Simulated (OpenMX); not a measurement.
## NiO2: single point with PBE

NiO2:

```
CELL_PARAMETERS angstrom
2.79878 0.00000 0.00000
-1.39939 2.42382 0.00000
0.00000 0.00000 4.61827
ATOMIC_POSITIONS crystal
Ni 0.00000 0.00000 0.50000
O 0.33333 0.66667 0.29396
O 0.66667 0.33333 0.70604
```

The cell comes from a database or a generator and needn't be the stable form of this composition.

```yaml
Program: OpenMX 3.8.5
Task: single point
Functional: PBE
Potentials_or_basis: OpenMX 2013 PBE set, Ni6.0H-s3p2d2, O6.0-s2p2d1, grid cutoff 500 Ry
k_mesh: 11 × 11 × 7
Occupations: fermi-dirac, width 0.05 eV
Spin: collinear spin, ferromagnetic start
Starting_moments: "[1.0, 0.0, 0.0] μB"
```

* Pressure: 5.6 GPa
* Largest force: 0.516 eV/Å
* Band gap on the k mesh: 1.03 eV, indirect (least direct gap 1.26 eV)
* Net moment: 0.00 μB per cell
* Mulliken charges: Ni +0.68; O -0.34 e

Forces in eV/Å, atoms in the order of the input:
```
Ni   0.000  0.000  0.000
O    0.006  0.001 -0.516
O   -0.006 -0.001  0.516
```

Levels at points of the mesh, in eV from the valence-band top:
Spin up:
| k point | band 11 | band 12 | band 13 | band 14 | band 15 | band 16 | band 17 | band 18 | band 19 | band 20 |
| --- | --- | --- | --- | --- | --- | --- | --- | --- | --- | --- |
| (0.00, 0.00, 0.00) | -2.46 | -0.92 | -0.92 | -0.50 | -0.46 | 2.16 | 2.17 | 8.70 | 14.55 | 16.77 |
Spin down:
```csv
k point,band 13,band 14,band 15,band 16,band 17,band 18
"(0.00, 0.00, 0.00)",-0.92,-0.50,-0.46,2.16,2.17,8.70
```

It took 4.7 min on 1 thread of Arm Neoverse V1, with other jobs on the host, peak memory 0.78 GiB.

Caveat: Mulliken charges move with the basis; an odd mesh through Γ misses points on the zone boundary, where band edges often lie; the basis of atomic orbitals isn't converged, which shifts pressures, moduli and gaps. PBE gaps usually lie below the measured ones, often by a third to a half.
